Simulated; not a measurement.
ZrS under pressure: fit and missing row

ZrS, Fm-3m, a = 5.225 Å. The structure is a COD entry; whether it is the stable form wasn't checked. The program: r2SCAN, PAW, 500 eV, Γ-centred 14×14×14 mesh on 2 atoms, Gaussian smearing 0.10 eV; no spin polarisation. Cell and atoms are relaxed at each pressure, and no other structure is tried, so the rows at high pressure may lie past a change of phase.

| V (Å³/atom) | P (GPa) |
| --- | --- |
| ? | 60.00 |
| 15.295 | 30.00 |
| 16.321 | 15.00 |
| 16.939 | 8.00 |
| 17.465 | 2.99 |
| 17.830 | -0.04 |
| 18.232 | -3.01 |

Q: Take V0 = 17.830 Å³/atom, count pressures from its P0 = -0.04 GPa, fit the third-order Birch–Murnaghan form to the other rows, and predict the missing volume.

A: With the Eulerian strain f = ½[(V0/V)^(2/3) − 1] and y = (P − P0)/[3f(1 + 2f)^(5/2)], the form is the line y = B0 + 1.5 B0 (B0′ − 4) f. Rows (f, y): 0.05382, 144.1; 0.03036, 142.5; 0.01738, 141.6; 0.00694, 140.6; -0.00738, 139.2. Means f = 0.02022, y = 141.60; Σ(Δf)² = 0.002178, ΣΔfΔy = 0.1726; the slope is their ratio. y = 140.0 + 79.27 f GPa, so B0 = 140.0 GPa and B0′ = 4 + 2 × (79.27)/(3 × 140.0) = 4.38. P = 60.00 GPa is met at f = 0.08995 (y = 147.13), so V = V0 (1 + 2f)^(−3/2) = 13.912 Å³/atom. The run gave 13.890 Å³/atom, so the fit is 0.022 Å³/atom too high, 0.51 % of the span of the series, against an rms of 0.001 Å³/atom on the fitted rows. The row lies outside the fitted range. The points of y bend away from a line: a fourth-order term fitted to them gives P = 59.95 GPa at this row's volume (the line 60.59, the run 60.00). Also, this row ran on the mesh 16×16×16, its neighbour on 14×14×14, which can shift it a little.

The mesh isn't the same in all rows (14×14×14, 16×16×16).

Cost: 7 of the runs behind this (inputs of 2 atoms) took 22 to 36 s of wall time each (median 24 s), on one thread of Arm Neoverse V2 (where recorded). For example: r2SCAN cell relaxation, 30 s. Some hosts were shared, so the times are rough. The program was a development build.
